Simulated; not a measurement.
**Settings compared: CaSnB₂O₆**

Input:

```yaml
crystal:
  lattice:
    - [2.458456, 4.258169, 0.0]
    - [-2.458456, 4.258169, 0.0]
    - [-2.458456, 1.419386, 5.425]
  atoms:
    - { symbol: Ca, position: [0.0, 0.0, 0.0] }
    - { symbol: Sn, position: [0.5, 0.0, 0.5] }
    - { symbol: B, position: [0.2395, 0.521, 0.7185] }
    - { symbol: B, position: [0.7605, 0.479, 0.2815] }
    - { symbol: O, position: [0.508, 0.219, 0.7251] }
    - { symbol: O, position: [0.273, 0.7829, 0.7251] }
    - { symbol: O, position: [0.9441, 0.5479, 0.7251] }
    - { symbol: O, position: [0.492, 0.781, 0.2749] }
    - { symbol: O, position: [0.727, 0.2171, 0.2749] }
    - { symbol: O, position: [0.0559, 0.4521, 0.2749] }
  symmetry: { tolerance: 0.0003 }
kpoints:
  mp_grid: { grid: [5, 5, 5], shift: [0, 0, 0] }
magnetization:
  spin_polarized: false
scf:
  occupations: { method: fermi_dirac, width: 0.0207 }
hamiltonian:
  pseudopotentials: { kind: paw }
  xc: pbe
basis:
  ecutwfc: 420
output:
  forces: true
  stress: true
  eigenvalues: true
```

The command:

```bash
dft run input.yaml --threads 1 --pin off --max-ram 2560MiB --backend cpu --events-out ev --progress --plain --runs-dir out
```

Origin of the cell: a database entry, scaled a little.

Output of this run (shortened):

```
SCF iter   1: F=—  HF=-11566.717611 eV  Δρ=1.10e-3  dr2=3.36e-4  defer=9
SCF iter   2: F=—  HF=-11566.723499 eV  Δρ=6.24e-4  dr2=1.37e-4  defer=55
SCF iter   3: F=—  HF=-11566.724033 eV  Δρ=3.15e-4  dr2=3.32e-5  defer=33
SCF iter   4: F=—  HF=-11566.724213 eV  Δρ=6.32e-5  dr2=3.83e-6  defer=33
SCF iter   5: F=—  HF=-11566.724213 eV  Δρ=3.02e-5  dr2=8.70e-7  defer=33
SCF iter   6: F=-11566.724213 eV  HF=-11566.724213 eV  Δρ=7.05e-6  dr2=5.48e-8
SCF 1 converged in 6 iterations: F = -11566.724213 eV  dr2 = 5.48e-8
SCF converged after 6 iterations
Free energy (F): -11566.724213 eV
Harris-Foulkes:  -11566.724213 eV  (|F-HF|=3.24e-10)
Internal energy: -11566.724213 eV  (E = F + TS)
E sigma→0 (E₀):  -11566.724213 eV
Fermi energy:    7.860169 eV
--- Per-component energies (eV) ---
  E_band       = -308.232574
  E_kinetic    = 1622.443801
  E_local      = -3975.628870  (includes V_loc(G=0)·N_el)
  E_nonlocal   = 346.534792
  E_hartree    = 1632.509328
  E_xc         = -1023.514351
  E_vxc        = -905.098817  (∫ρ·V_xc dr)
  E_paw        = -6115.418408  (= ΣΔE_a)
  E_vpaw       = -661.514768  (= ΣTr[D̂ρ^β])
  E_aug_tail   = 0.015071  (compensation charges beyond the density's cutoff)
  E_ewald      = -4053.665576
  E_smearing   = -0.000000  (= −TS)
  Σ components = -11566.724213   (vs F -11566.724213, Δ=0.00e0)
--- Forces (eV/Å), atoms counted from 1 ---
  atom   1  Ca    -0.000000     0.000000     0.000000
  atom   2  Sn     0.000000     0.000000     0.000000
  atom   3  B      0.000000     0.000000    -0.124295
  atom   4  B     -0.000000    -0.000000     0.124295
  atom   5  O     -0.431504     0.211919     0.188150
  atom   6  O      0.032225    -0.479653     0.188150
  atom   7  O      0.399279     0.267734     0.188150
  atom   8  O      0.431504    -0.211919    -0.188150
  atom   9  O     -0.032225     0.479653    -0.188150
  atom  10  O     -0.399279    -0.267734    -0.188150
  max |Σ_I F_I| component: 2.22e-16 eV/Å
--- Stress (GPa, compression-positive) ---
       -0.866508      -0.000026      -0.000000
        0.000026      -0.866508      -0.000001
        0.000000      -0.000001       1.444723
  P = ⅓ Tr σ = -0.0961 GPa (-0.961 kbar)
```

The same input was run again with these changes:

1. `scf.mixing.algorithm` default → anderson; `scf.mixing.beta` default → 0.9; `scf.mixing.preconditioner` default → resta
2. `accuracy` default → high; `basis.xc_grid` default → 3; `basis.ecutwfc` 420 → "250 eV"
3. `kpoints.mp_grid.grid` [5, 5, 5] → [2, 2, 2]
4. `basis.ecutwfc` 420 → "700 eV"

```
 run        end  SCF iterations  P (GPa)  max force component (eV/Å)  moment (μB)  ΔE(σ→0) (meV/atom)
base  converged               6    -0.10                       0.480            –                   0
   1  converged               6    -0.10                       0.480            –                0.00
   2  converged               9     2.73                       0.288            –             1228.40
   3  converged               6    -0.08                       0.462            –                5.17
   4  converged               6    -0.09                       0.477            –               -4.65
```

Energies are compared only where functional, datasets, charge and starting cell are the same.

Not properties of the system: run 2 (too coarse or loose: `basis.ecutwfc` = "250 eV"), run 3 (too coarse or loose: `kpoints.mp_grid.grid` = [2, 2, 2]).

Run 2: the cutoff lies below the datasets' advice.

Time of the base run: 7.4 s on 1 thread of Arm Neoverse V1 (shared host), peak memory 0.41 GiB, from the program's own first density.
